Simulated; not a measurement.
**Bands of Cu**

```yaml
crystal:
  lattice:
    - [-1.44279, 1.44279, 1.37608]
    - [1.44279, -1.44279, 1.37608]
    - [1.44279, 1.44279, -1.37608]
  atoms:
    - { symbol: Cu, position: [0.00000, 0.00000, 0.00000] }
```

The cell is the one relaxed in the Materials Project (mp-998890), not relaxed further here; entries there can be hypothetical.

Computed with DFT, r2SCAN, all-electron LAPW, scalar-relativistic.

Numerical set-up: a Γ-centred 18×18×18 k mesh, Fermi–Dirac smearing of 0.05 eV, basis error target 1 meV/atom, no spin polarisation.

Points in fractions of the reciprocal vectors of this cell: Γ (0, 0, 0), X (0, 0, 0.5), M (-0.5, 0.5, 0.5), Z (0.477, 0.477, -0.477), Z0 (-0.477, 0.523, 0.477), P (0.25, 0.25, 0.25). The path joins them by straight lines in the order Γ–X–M–Γ–Z–Z0–M–X–P; legs that retrace an earlier one aren't tabulated. Energies are in eV from the Fermi level.

Question: Is there a gap?

Answer: none: with an odd electron count and no spin polarisation the bands can't all be full, a metal in this set-up (spin order or a larger cell could open a gap).

Question: List the levels between -5 and 5 eV at the symmetry points.

Answer: 
Γ: -3.42, -3.22 (×2), -2.35, -2.14
X: -3.90, -2.41, -2.17, -1.45, -0.99, 4.39
M: -4.97, -1.63 (×2), -1.57
Z: -4.96, -1.66 (×2), -1.58
Z0: -4.96, -1.66 (×2), -1.58
P: -4.07 (×2), -3.97, -2.14, -2.04

Time and hardware: the run behind this took 52 s (wall time) on one thread of AMD EPYC 7R43 (Zen 3), with a peak memory of 0.61 GiB. Launch command: `dft run input.yaml --threads 1 --pin off --max-ram 2048MiB --backend cpu --events-out ev --progress --plain --runs-dir out`. The host was shared, and the program was a development build.
